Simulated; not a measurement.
**Notes on ScCuO$_{2}$**

```
Cu Sc O
1.0
     3.20081    0.00000    0.00000
    -1.60041    2.77199    0.00000
     0.00000    0.00000   11.35407
Cu Sc O
2 2 4
Direct
  0.33330 0.66670 0.25000
  0.66660 0.33330 0.75000
  0.00000 0.00000 0.00000
  0.00000 0.00000 0.50000
  0.33330 0.66670 0.08941
  0.66660 0.33330 0.58941
  0.33330 0.66670 0.41059
  0.66670 0.33340 0.91059
```

Level: r2SCAN, with U = 6.33 eV and J = 0.53 eV on Cu d (all-electron-ortho-atomic projectors), no spin polarisation; 500 eV; 9×9×3 Γ-centred mesh; fermi-dirac occupations (width 0.1 eV); the program, fixed geometry.

- Band edges: Within 0.7 eV of the edges, the states project mainly on Cu d (52 %), O p (32 %) and Cu s (13 %) below the gap and on Sc d (47 %) and Cu s (19 %) above it.
- Charges: Bader charges in e: Sc +2.10, Cu +0.56, O -1.33. In the mean Sc gives up most and O takes most.
- Electronic structure: The gap is 3.61 eV, indirect (the least direct gap found is 3.66 eV).
- Forces: The largest is on O5 (and as large on other atoms): 0.36 eV/Å, components (0.00, 0.00, -0.36). It makes 180° with the line to a nearest neighbour, Cu1 at 1.82 Å, pointing away from it.

Origin: a database entry at a rescaled volume.

Cost: the run behind this (8 atoms in its input) took 70 s (wall time) on one thread (processor not recorded). The program was a development build.
